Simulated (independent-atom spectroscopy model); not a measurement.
## Photoelectron survey of Ag₂O

Material: Ag₂O, density 7.271 g/cm³ (from a cell in the Crystallography Open Database). Peak areas are calculated for a homogeneous solid (computed cross sections, dipole angular factors, TPP-2M paths, tabulated binding energies of the elements, no chemical shifts). The TPP-2M gap parameter is set to 0, which shortens the paths if the solid is an insulator. Listed are full shells bound by more than 14 eV, with kinetic energy above 150 eV and area above 1 % of the strongest (a doublet is listed only if both partners pass the cuts on binding and kinetic energy, and then whole if its stronger partner passes 1 %); Auger lines and the 2s levels of N, O and F are left out, and shallow levels are bands in real solids.

Conditions: photon energy 1486.7 eV, 45° between source and analyser.

```csv
binding energy (eV),assignment,relative intensity
58.3,Ag 4p3/2,14.5
63.7,Ag 4p1/2,7.5
97.0,Ag 4s,6.4
368.3,Ag 3d5/2,100.0
374.0,Ag 3d3/2,68.6
532.0,O 1s,10.9
573.0,Ag 3p3/2,63.1
603.8,Ag 3p1/2,30.8
719.0,Ag 3s,19.3
```
